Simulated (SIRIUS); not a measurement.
ThS in SIRIUS: convergence with density tol

Input of the first run (density tol 0.01); the others differ in this setting and in those tied to it:

sirius.json

```json
{
  "control": {
    "processing_unit": "cpu",
    "verbosity": 2,
    "num_bands_to_print": 22,
    "print_forces": true,
    "print_stress": true
  },
  "parameters": {
    "electronic_structure_method": "pseudopotential",
    "xc_functionals": ["XC_GGA_X_PBE", "XC_GGA_C_PBE"],
    "gk_cutoff": 8.4,
    "pw_cutoff": 16.8,
    "ngridk": [4, 4, 4],
    "shiftk": [0, 0, 0],
    "smearing": "fermi_dirac",
    "smearing_width": 0.0018374661,
    "num_bands": 22,
    "num_mag_dims": 0,
    "num_dft_iter": 100,
    "energy_tol": 0.01,
    "density_tol": 0.01
  },
  "iterative_solver": {
    "type": "davidson",
    "min_tolerance": 1e-09,
    "tolerance_scale": [0.1, 0.25]
  },
  "mixer": {
    "type": "anderson",
    "beta": 0.7,
    "max_history": 8
  },
  "settings": {
    "tol_ne": 1e-10,
    "pseudo_grid_cutoff": 6.5
  },
  "unit_cell": {
    "lattice_vectors": [
      [0.0, 5.368711920062, 5.368711920062],
      [5.368711920062, 0.0, 5.368711920062],
      [5.368711920062, 5.368711920062, 0.0]
    ],
    "atom_coordinate_units": "lattice",
    "atom_types": ["Th", "S"],
    "atom_files": {
      "Th": "Th.json",
      "S": "S.json"
    },
    "atoms": {
      "Th": [
        [0.003701, 0.00225, -0.002541]
      ],
      "S": [
        [0.50117, 0.496534, 0.506061]
      ]
    }
  }
}
```

Potentials or basis: PseudoDojo 0.4.1 PBE standard (scalar relativistic) with in-house norm-conserving actinide files, PBE (scalar relativistic).

Command:

```sh
$ upf_to_json Th.upf
$ upf_to_json S.upf
$ OMP_NUM_THREADS=1 sirius.scf --input=sirius.json --output=out.json --task=0
```

The cell isn't the ideal one: atoms moved at random, drawn with an rms of 0.02 Å.

Hardware: 1 thread of Arm Neoverse V1, on a shared host.

```tsv
density tol	energy less the tightest run, at zero smearing (meV/atom)	SCF cycles	CPU time (s)	peak memory (GiB)
0.01	0.00	11	78	0.48
0.001	0.00	11	79	0.48
0.0001	0.00	11	80	0.48
1e-05	0.00	11	79	0.48
1e-06	0.00	12	84	0.48
1e-07	0.00	14	94	0.48
```

Against the tightest run, the energy stays within 1 meV/atom from 0.01 on. The tightest run that finished is the yardstick and may itself not be fully converged.

Caveat, for the tightest run too: the k mesh is coarse (spacing up to 0.48 Å⁻¹), so the values aren't converged.
